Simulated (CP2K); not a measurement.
# ScS: single point with PBE

Crystal: ScS.

```xyz
2
Lattice="3.6529 0.0000 0.0000 1.8265 3.1635 0.0000 1.8265 1.0545 2.9826" Properties=species:S:1:pos:R:3 pbc="T T T"
Sc    3.6529    2.1090    1.4913
S     0.0000    0.0000    0.0000
```

```json
{
 "Program": "CP2K 2026.2",
 "Task": "single point",
 "Functional": "PBE",
 "Potentials or basis": "POTENTIAL_UZH Sc GTH-PBE-q11, S GTH-PBE-q6; TZVP-MOLOPT-PBE-GTH basis",
 "Density cutoff": "6123 eV",
 "k mesh": "9 × 9 × 9",
 "Occupations": "gaussian, width 0.016 eV",
 "Spin": "no spin polarisation",
 "SCF solver": "diagonalisation with k points",
 "Quickstep method": "GPW",
 "EPS_DEFAULT": "1.0E-10",
 "EPS_SCF": "1.0E-6",
 "MAX_SCF": "100",
 "SCF_GUESS": "ATOMIC",
 "k points reduced by the point group": "yes",
 "Mesh centred on Gamma": "yes",
 "CHOLESKY": "OFF",
 "EPS_EIGVAL": "1.0E-7",
 "MIXING METHOD": "BROYDEN_MIXING",
 "MIXING ALPHA": "0.4",
 "NBUFFER": "8",
 "NGRIDS": "4",
 "Basis sets": "Sc TZVP-MOLOPT-PBE-GTH-q11, S TZVP-MOLOPT-PBE-GTH-q6",
 "Potentials": "Sc GTH-PBE-q11 of POTENTIAL_UZH, S GTH-PBE-q6 of POTENTIAL_UZH",
 "ADDED_MOS": "[13]",
 "REL_CUTOFF (Ry)": "60 Ry",
 "MIXING BETA (1/bohr)": "1.5 1/bohr",
 "CUTOFF of the grids": "450 Ry"
}
```

The pressure is 2.9 GPa, the band gap on the k mesh is none (metal or under the smearing width) and the mulliken charges are Sc +0.67; S -0.67 e.

Levels at points of the mesh, in eV from the Fermi level:
```tsv
k point	band 7	band 8	band 9	band 10	band 11	band 12
(0.00, 0.00, 0.00)	-3.04	-3.04	-0.35	-0.35	-0.35	0.15
```

Wall time 53 s on 1 thread of Arm Neoverse V2, on a shared host, peak memory 0.32 GiB.

Caveat: Mulliken charges move with the basis; the basis of atomic orbitals isn't converged, which shifts pressures, moduli and gaps.
